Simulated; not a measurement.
Runs of the program on CoPS3. It takes space group C2/m (No. 12, monoclinic). The conventional cell has a = 5.770 Å, b = 9.993 Å, c = 6.860 Å, α = 90.00°, β = 106.34°, γ = 90.00°. Around Co (site symmetry 2) lie 6 S at 2.35 to 2.36 Å. S (site symmetry 1) is surrounded by 1 P at 2.07 Å and 2 Co at 2.35 Å. S (site symmetry m) has 1 P at 2.08 Å and 2 Co at 2.36 Å as nearest neighbours. Around P (site symmetry m) lie 3 S at 2.07 to 2.08 Å and 1 P at 2.16 Å. The cell is a database's computed one.

```tsv
spin	gap on the mesh (eV)	pressure (GPa)	moment (μB)	largest force (eV/Å)
off	none	(a)	-	0.67
collinear, random start	none	-3.2	1.93	0.39
collinear, ferromagnetic start	none	-3.2	1.93	0.39
collinear, antiferromagnetic start	none	(b)	0.00	0.65
```

Alike in all rows: task single point; level PBEsol; potentials or basis built-in PAW; cell as given; k mesh 6 × 6 × 4; cutoff (eV) 420; smearing fermi-dirac 0.05 eV.

Task: Estimate the missing entries.

Result: (a) -3.5; (b) -3.4.

Caveats: this functional lacks dispersion, which binds the layers, so the pressure and a relaxed spacing across them are unreliable; the PAW data sets come from PBE, with cores solved anew for the run's functional, which leaves a small shift of forces and pressure; the starting moments weren't kept (some runs).

A gap of «none» marks a metal or a gap under the smearing width.

Time and hardware: 4 timed runs behind this (PBEsol single point; inputs of 10 atoms) took 8.9 to 68 s of wall time each, on 4 threads of Arm Neoverse V1. Launch command: `dft run input.yaml --threads 4 --pin off --max-ram 11264MiB --backend cpu --events-out ev --progress --plain --runs-dir out`. The hosts were shared with other jobs. The program was a development build.
